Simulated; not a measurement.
## LaGe under several functionals and dispersion corrections (calculated)

Starting cell:

```cif
data_structure
_symmetry_space_group_name_H-M 'P 1'
_symmetry_Int_Tables_number 1
_cell_length_a 7.2465
_cell_length_b 7.2465
_cell_length_c 6.7432
_cell_angle_alpha 90.000
_cell_angle_beta 90.000
_cell_angle_gamma 143.292
_cell_volume 211.66
loop_
_atom_site_label
_atom_site_type_symbol
_atom_site_fract_x
_atom_site_fract_y
_atom_site_fract_z
_atom_site_occupancy
La1 La 0.95226 0.04774 0.75000 1
La2 La 0.04774 0.95226 0.25000 1
La3 La 0.77396 0.22604 0.25000 1
La4 La 0.22604 0.77396 0.75000 1
Ge1 Ge 0.59871 0.40129 0.55436 1
Ge2 Ge 0.40129 0.59871 0.05436 1
Ge3 Ge 0.40129 0.59871 0.44564 1
Ge4 Ge 0.59871 0.40129 0.94564 1
```

Plane waves and PAW, scalar-relativistic (no spin–orbit coupling), 6×6×4 k-mesh. No spin polarisation. In the setting of the table the starting cell (space group Cmcm) has 7.246 × 7.246 × 6.743 Å, angles 90.0 / 90.0 / 143.3°. Each functional was followed to zero pressure with shape and atoms relaxed, then fitted over four more volumes within ±4 % of it.

Question: Order the functionals by equilibrium volume, smallest first.
A. LDA
B. PBEsol
C. RPBE + D4

Answer: A (25.15 Å³/atom), B (25.81 Å³/atom), C (26.34 Å³/atom).

Question: What are the cells and stiffnesses?

Answer: 
| functional | V0 (Å³/atom) | cell | B0 (GPa) | B′ from the pressures | gap on the mesh | cutoff (eV) |
| --- | --- | --- | --- | --- | --- | --- |
| LDA | 25.15 | 7.113 × 7.113 × 6.638 Å, angles 90.0 / 90.0 / 143.2° | 72 | 3.2 | zero (metallic on this mesh) | 420 |
| PBEsol | 25.81 | 7.180 × 7.180 × 6.690 Å, angles 90.0 / 90.0 / 143.2° | 69 | 3.5 | zero (metallic on this mesh) | 420 |
| RPBE + D4 | 26.34 | 7.223 × 7.223 × 6.732 Å, angles 90.0 / 90.0 / 143.1° | 64 | 3.5 | zero (metallic on this mesh) | 420 |

The volumes span 4.7 %, from LDA to RPBE + D4, and the stiffness falls as the cell grows.

Points behind the fit for RPBE + D4:

```
V (Å³/atom)  E − Emin (meV/atom)  P (GPa)
     25.297                 8.66     2.74
     25.824                 2.04     1.29
     26.351                 0.00    -0.03
     26.878                 2.15    -1.25
     27.405                 8.11    -2.35
```

Run times: 18 of the runs behind this (inputs of 8 atoms) took 12 to 24 s of wall time each (median 21 s), on 8 threads of Arm Neoverse V2. Among them: LDA fixed-volume relaxation (6 runs), 19 to 23 s each; PBEsol fixed-volume relaxation (6 runs), 20 to 24 s each. Launch command: `dft run input.yaml --threads 8 --pin off --max-ram 12288MiB --backend cpu --events-out ev --progress --plain --runs-dir out`. This isn't a like-for-like benchmark. The hosts were shared, and the program was a development build.
